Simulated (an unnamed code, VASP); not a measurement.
## Two plane-wave programs on MgTe

```
Mg Te
1.0
     0.00000    3.08169    3.08169
     3.08169    0.00000    3.08169
     3.08169    3.08169    0.00000
Mg Te
1 1
Direct
  0.00000 0.00000 0.00000
  0.50000 0.50000 0.50000
```

Alike in both runs: task single point; functional PBE; k mesh 10 × 10 × 10; occupations gaussian, width 0.05 eV; no spin polarisation.

|  | VASP | unnamed code |
| --- | --- | --- |
| version | VASP 6.6.1 | unnamed code |
| potentials or method | VASP PAW PBE potentials, release 64 (Mg, Te) | scalar-relativistic, plane waves, PAW |
| plane-wave cutoff (eV) | 520 | 420 |
| valence electrons in the cell | 8 | 26 |

|  | VASP | unnamed code | unnamed code less VASP |
| --- | --- | --- | --- |
| gap on the k mesh at the Fermi level (eV) | 0.36 | 0.39 | +0.023 |
| least direct gap on the mesh (eV) | 1.55 | 1.57 | +0.014 |
| pressure (GPa) | -3.6 | -3.5 | +0.06 |

The two sets of potentials don't hold the same shells in valence.

Caveats: spin-orbit coupling is left out, which moves the levels of the heavy elements. A k mesh can miss the band edges.

How long it took:

- unnamed code: 4.1 s of wall time on 1 thread (processor not recorded), started by `dft run input.yaml --threads 1 --pin off --max-ram 1331MiB --backend cpu --events-out ev --progress --plain --runs-dir out`.

Each run was timed once on a shared host, so it is rough. A run may also have computed things that aren't shown. The unnamed code was a development build.
